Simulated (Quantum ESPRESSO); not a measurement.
# TiAs: equation of state with PBE

TiAs:

```
CELL_PARAMETERS angstrom
3.68019 0.00000 0.00000
-1.84009 3.18714 0.00000
0.00000 0.00000 6.02367
ATOMIC_POSITIONS crystal
As 0.33333 0.66667 0.25000
As 0.66667 0.33333 0.75000
Ti 0.00000 0.00000 0.00000
Ti 0.00000 0.00000 0.50000
```

The cell is a database's computed one.

- Program: Quantum ESPRESSO 7.5
- Task: equation of state
- Functional: PBE
- Potentials or basis: PseudoDojo 0.4.1 SR PBE standard
- Cutoff: 1143 eV
- Density cutoff: 4572 eV
- k mesh: 8 × 8 × 5
- Occupations: fermi-dirac, width 0.05 eV
- Spin: no spin polarisation
- Mixing beta: 0.5
- Most SCF iterations: 120
- SCF threshold: 8e-10 Ry

| Item | Value |
| --- | --- |
| Equilibrium volume | 17.84 Å³/atom |
| Bulk modulus at fixed shape and positions | 118 GPa |
| Pressure derivative of the bulk modulus | 4.3 |

Energy against volume, from the lowest point:
| volume (Å³/atom) | energy (meV/atom) |
| --- | --- |
| 16.603 | 34.87 |
| 16.957 | 16.78 |
| 17.310 | 5.38 |
| 17.663 | 0.00 |
| 18.017 | 0.04 |
| 18.370 | 4.95 |
| 18.723 | 14.26 |

All runs of the series together: 7.8 min on 1 thread of Intel(R) Xeon(R) 6985P-C CPU @ 2.30GHz (Granite Rapids), on a shared host.

Caveat: the cell was scaled at fixed shape and fractional positions, which overstates the stiffness of a crystal with free parameters, most of all of layers and chains.
